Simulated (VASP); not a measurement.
Set up this calculation in VASP 6.6.1, as the native input.

| Quantity | Value |
| --- | --- |
| Task | relaxation of cell and atoms |
| Functional | PBEsol |
| Potentials or basis | VASP PAW PBE potentials, release 64 (Si, O) |
| Cutoff | 600 eV |
| k mesh | 6 × 6 × 5 |
| Occupations | gaussian, width 0.03 eV |
| Spin | no spin polarisation |
| Further INCAR settings | ALGO = Normal; EDIFF = 1e-07; IBRION = 2; EDIFFG = -0.005; NSW = 90; ISIF = 3 |

The structure of SiO2 (Quartz) lies in POSCAR:

```
SiO2                                    
1.0
    4.9492615053     -0.0000000000     -0.0000000000
   -2.4746307526      4.2861861935      0.0000000000
    0.0000000000     -0.0000000000      5.4445955816
  Si              O             
     3     6
Direct
     0.5302024311893215    0.0000000000000000    0.3333333332999970
     0.0000000000000000    0.5302024311893215    0.6666666667000030
     0.4697975688106786    0.4697975688106786    0.0000000000000000
     0.1450747731677078    0.4128081044749498    0.8815117623100620
     0.5871918955250506    0.7322666686927581    0.2148450956100592
     0.2677333313072417    0.8549252268322921    0.5481784290100650
     0.4128081044749496    0.1450747731677079    0.1184882376899378
     0.7322666686927580    0.5871918955250502    0.7851549043899410
     0.8549252268322924    0.2677333313072419    0.4518215709899349
```

The input as run:

INCAR

```
SYSTEM = SiO2
PREC = Accurate
ENCUT = 600
EDIFF = 1E-7
ISMEAR = 0
SIGMA = 0.03
LREAL = .FALSE.
LASPH = .TRUE.
NELM = 80
ALGO = Normal
ISIF = 3
LWAVE = .FALSE.
LCHARG = .FALSE.
GGA = PS
IBRION = 2
NSW = 90
EDIFFG = -0.005
KPAR = 4
```

KPOINTS

```
regular mesh
0
G
  6 6 5
  0 0 0
```

Potentials or basis: VASP PAW PBE potentials, release 64 (Si, O).

Launch:

```bash
$ cat potpaw_PBE.64/Si/POTCAR potpaw_PBE.64/O/POTCAR > POTCAR
$ mpirun -np 4 vasp_std > vasp.out
```

Results of the run:

```yaml
Energy_gained_by_relaxing: 0.0 meV/atom
Ionic_steps: 3
Pressure_after_relaxing: 0.0 GPa
Largest_force_after_relaxing: 0.005 eV/Å
Band_gap_on_the_k_mesh: 5.71 eV, indirect (least direct gap 6.02 eV)
```

Caveat: the PAW data sets were made with another functional, which shifts forces and pressure a little; an odd mesh through Γ misses points on the zone boundary, where band edges often lie.

It took 44 s on 4 MPI ranks on Intel(R) Xeon(R) 6975P-C (Granite Rapids), on a shared host, peak memory 0.3 GiB a rank.
